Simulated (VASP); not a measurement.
A calculation with VASP 6.6.1 of NbRh (native input, structure from a POSCAR):

Contents of INCAR:

```
SYSTEM = NbRh
PREC = Accurate ; ENCUT = 520
EDIFF = 1E-6 ; ISMEAR = 0
SIGMA = 0.02 ; LREAL = .FALSE.
LASPH = .TRUE. ; NELM = 100
ALGO = Normal ; ISIF = 2
LWAVE = .FALSE. ; LCHARG = .FALSE.
GGA = PS ; NBANDS = 21
```

KPOINTS

```
Automatic mesh
0
G
  9 9 7
  0 0 0
```

The input POSCAR:

```
NbRh
2.842
    1.000000000000      0.000000000000      0.000000000000
    0.000000000000      1.000000000000      0.000000000000
    0.000000000000      0.000000000000      1.340253342716
Rh Nb
1 1
Direct
    0.5000000000      0.5000000000      0.5000000000
    0.0000000000      0.0000000000      0.0000000000
```

Potentials or basis: VASP PAW PBE potentials, release 54 (Rh_pv, Nb_sv).

Run with:

```bash
$ cat potpaw_PBE.54/Rh_pv/POTCAR potpaw_PBE.54/Nb_sv/POTCAR > POTCAR
$ mpirun -np 1 vasp_std > vasp.out
```

Write the same calculation in another form: ASE script, structure from a CIF.

As run:

The input run.py:

```python
from ase.calculators.vasp import Vasp
from ase.dft.bandgap import bandgap
from ase.io import read

atoms = read('NbRh.cif', primitive_cell=True, subtrans_included=False)
calc = Vasp(
    directory='calc',
    xc='pbesol',
    pp='PBE',
    setups='recommended',
    pp_version='54',
    prec='Accurate',
    encut=520,
    ediff=1e-06,
    ismear=0,
    sigma=0.02,
    lreal=False,
    lasph=True,
    nelm=60,
    algo='Normal',
    isif=2,
    lwave=False,
    lcharg=False,
    kpts=[9, 9, 7],
    gamma=True,
    nbands=21,
)
atoms.calc = calc

print('energy (eV):', atoms.get_potential_energy())
print('free energy (eV):', atoms.get_potential_energy(force_consistent=True))
print('forces (eV/A):')
print(atoms.get_forces())
print('stress (eV/A^3, Voigt):', atoms.get_stress())
print('Fermi level (eV):', calc.get_fermi_level())
gap, top, bottom = bandgap(calc)
print('band gap (eV):', gap, 'from (spin, k, band)', top, 'to', bottom)
```

The input NbRh.cif:

```cif
data_NbRh
_cell_length_a 2.84200000
_cell_length_b 2.84200000
_cell_length_c 3.80900000
_cell_angle_alpha 90.00000000
_cell_angle_beta 90.00000000
_cell_angle_gamma 90.00000000
_space_group_name_H-M_alt 'P4/mmm'
_space_group_name_Hall '-P 4 2'
_space_group_IT_number 123
loop_
_space_group_symop_operation_xyz
'x,y,z'
'-x,-y,-z'
'-y,x,z'
'y,-x,-z'
'-x,-y,z'
'x,y,-z'
'y,-x,z'
'-y,x,-z'
'x,-y,-z'
'-x,y,z'
'-y,-x,-z'
'y,x,z'
'-x,y,-z'
'x,-y,z'
'y,x,-z'
'-y,-x,z'
loop_
_atom_site_label
_atom_site_type_symbol
_atom_site_symmetry_multiplicity
_atom_site_Wyckoff_symbol
_atom_site_fract_x
_atom_site_fract_y
_atom_site_fract_z
_atom_site_occupancy
Rh1 Rh 1 d 0.5000000000 0.5000000000 0.5000000000 1
Nb1 Nb 1 a 0.0000000000 0.0000000000 0.0000000000 1
```

Potentials or basis: VASP PAW PBE potentials, release 54 (Rh_pv, Nb_sv).

Command:

```sh
$ python run.py
```

Both were run:

|  | native input, structure from a POSCAR | ASE script, structure from a CIF |
| --- | --- | --- |
| Pressure | -1.3 GPa | -1.3 GPa |
| Band gap on the k mesh | none (metal or under the smearing width) | none (metal or under the smearing width) |

Keys that steer only the numerical path or the files written may differ.

Caveat: the PAW data sets were made with another functional, which shifts forces and pressure a little.

Timing: of two timed runs behind this (PBEsol single point; inputs of 2 atoms), the shorter needed 21 s of wall time and the longer 22 s, on one MPI rank of AMD EPYC 9R45 (Zen 5). The hosts were shared with other jobs, which can slow a run.
